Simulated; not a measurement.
## Ti: what changed settings do

The reference input for the program (plane-wave DFT with PAW):

```yaml
crystal:
  lattice:
    - [0.0, 2.03, 2.03]
    - [2.03, 0.0, 2.03]
    - [2.03, 2.03, 0.0]
  atoms:
    - { symbol: Ti, position: [0.0, 0.0, 0.0] }
basis:
  ecutwfc: 420
kpoints:
  mp_grid: { grid: [6, 6, 6] }
hamiltonian:
  xc: pbe
scf:
  occupations: { method: gaussian, width: 0.1 }
output:
  forces: true
  stress: true
  eigenvalues: true
```

Command:

```bash
dft run input.yaml --threads 1 --pin off --max-ram 1331MiB --backend cpu --events-out ev --progress --plain --runs-dir out
```

The run converges in 6 SCF iterations on 16 irreducible k-points: pressure 5.06 GPa, no gap.

These settings were drawn at random to show what each does; none of the numbers is a converged property of the crystal. Each trial's input is given as a difference from the reference's; energies are extrapolated to zero smearing where there is one, and pressure is positive in compression. Charged cells sit in a uniform background, and their pressures hang on that convention.

Trial 1:

```diff
 hamiltonian:
-  xc: pbe
+  xc: blyp
```

How does this run end?

The run converges in 6 SCF iterations on 16 irreducible k-points: pressure 7.57 GPa, no gap.

Trial 2:

```diff
 crystal:
   lattice:
-    - [0.0, 2.03, 2.03]
-    - [2.03, 0.0, 2.03]
-    - [2.03, 2.03, 0.0]
+    - [0.0, 2.1631725406, 2.1631725406]
+    - [2.1631725406, 0.0, 2.1631725406]
+    - [2.1631725406, 2.1631725406, 0.0]
+total_charge: 0.1
 basis:
-  ecutwfc: 420
+  ecutwfc: 590
 kpoints:
-  mp_grid: { grid: [6, 6, 6] }
+  mp_grid: { grid: [6, 6, 6], shift: [1.5, 0, 0] }
 scf:
+  max_iter: 89
```

What does the program give?

The program refuses the input:

```text
Error: invalid value for `kpoints.mp_grid.shift`: each number counts steps of the mesh from Γ, half a step is 0.5 and a whole step moves no point: type 0.5 for a flag of 1, and leave whole steps out of any other number: each must be finite and in (-1, 1); got [1.5, 0, 0]
```

Next try, with these keys changed back:

```diff
 kpoints:
-  mp_grid: { grid: [6, 6, 6], shift: [1.5, 0, 0] }
+  mp_grid: { grid: [6, 6, 6] }
```

The run converges in 6 SCF iterations on 16 irreducible k-points: pressure -7.86 GPa (with the neutralising background of the charged cell), no gap.

Trial 3 (the one atom moved, which only shifts the crystal as a whole):

```diff
 crystal:
   atoms:
-    - { symbol: Ti, position: [0.0, 0.0, 0.0] }
+    - { symbol: Ti, position: [0.0203252371, -0.0016642169, 0.011458023], spin: 0.5 }
 basis:
-  ecutwfc: 420
+  ecutwfc: 160
 scf:
+  lower_state_search: "off"
 output:
+  populations: true
+magnetization:
+  spin_polarized: true
+  magnetic_field: 10
```

What does the program give?

The run converges in 17 SCF iterations on 16 irreducible k-points: pressure -30.40 GPa (unreliable at so low a cutoff), no gap, cell moment 0.09 μB (in the typed magnetic field). It warns that the cutoff lies under the recommended one, 420 eV for these potentials.

Trial 4:

```diff
 hamiltonian:
+  hubbard: { sites: [{ species: Ti, l: d, u_eff: 7.7 }], projectors: atomic }
+  dispersion: d4
 scf:
+  lower_state_search: standard
```

How does this run end?

The run converges in 12 SCF iterations on 16 irreducible k-points: pressure 40.72 GPa, no gap. It warns that the count of filled bands differs between k-points. Under a U the state reached may not be the lowest.

Trial 5:

```diff
 kpoints:
-  mp_grid: { grid: [6, 6, 6] }
+  mp_grid: { grid: [2, 7, 4] }
 hamiltonian:
-  xc: pbe
+  xc: blyp
 scf:
-  occupations: { method: gaussian, width: 0.1 }
+  occupations: { method: gaussian, width: "0.01 Ry" }
+  mixing: { algorithm: msr1, preconditioner: kerker }
+  initial_density: { chi_scale: 0, normalization: atom }
+  max_iter: 82
+magnetization:
+  spin_polarized: true
```

What happens?

The run converges in 9 SCF iterations on 30 irreducible k-points: pressure 1.51 GPa, no gap, cell moment 0.00 μB. It warns that no starting moments were given; that the state wasn't tested for a lower one; that the mesh lowers the symmetry.

Trial 6:

```diff
 basis:
-  ecutwfc: 420
+  ecutwfc: "18 Ry"
+  ecutrho_ratio: 10
```

What does the program give?

The run converges in 7 SCF iterations on 16 irreducible k-points: energy 1.21 eV per atom above the reference, pressure 3.24 GPa (unreliable at so low a cutoff), no gap. It warns that the cutoff lies under the recommended one, 420 eV for these potentials.

Wall time of the runs, where recorded: PBE single point (4 runs), 1.9 to 3.5 s each; BLYP single point (2 runs), 1.7 to 3.6 s each; PBE+D4+U single point, 4.5 s. They ran on one thread (processor not recorded). The times give a sense of scale, and aren't a controlled comparison. The program was a development build.
